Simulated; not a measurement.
# TaNi3: single point with PBEsol

The system is TaNi3.

```
Ta Ni
1.0
    -1.81350    1.81350    3.72750
     1.81350   -1.81350    3.72750
     1.81350    1.81350   -3.72750
Ta Ni
1 3
Direct
  0.00000 0.00000 0.00000
  0.50000 0.50000 0.00000
  0.25000 0.75000 0.50000
  0.75000 0.25000 0.50000
```

```
Program             : unnamed code
Task                : single point
Functional          : PBEsol
Potentials or basis : built-in PAW
Cutoff              : 420 eV (not typed: the program's choice for these potentials)
k mesh              : 9 × 9 × 9
Occupations         : fermi-dirac, width 0.05 eV
Spin                : collinear spin, ferromagnetic start
Starting moments    : [0.0, 0.2666666667, 0.2666666667, 0.2666666667] μB
Fixed moment        : 0.8 μB
```

```json
{"Pressure": "-6.1 GPa", "Net moment": "0.80 μB per cell", "Absolute moment": "0.80 μB per cell", "Site moments": "Ta +0.12; Ni +0.25, +0.15 μB"}
```

Stress tensor (GPa, compression positive):
```
-5.88  0.00  0.00
 0.00 -5.88  0.00
 0.00  0.00 -6.49
```

Wall time 19 s on 2 threads of Arm Neoverse V2, with other jobs on the host, peak memory 0.51 GiB.

Caveat: the total moment is fixed, so each spin has its own Fermi level; the PAW data sets come from PBE, with cores solved anew for the run's functional, which leaves a small shift of forces and pressure; the thresholds are loose for stress. The run has no spin-orbit coupling, so splittings on Ta are missing.
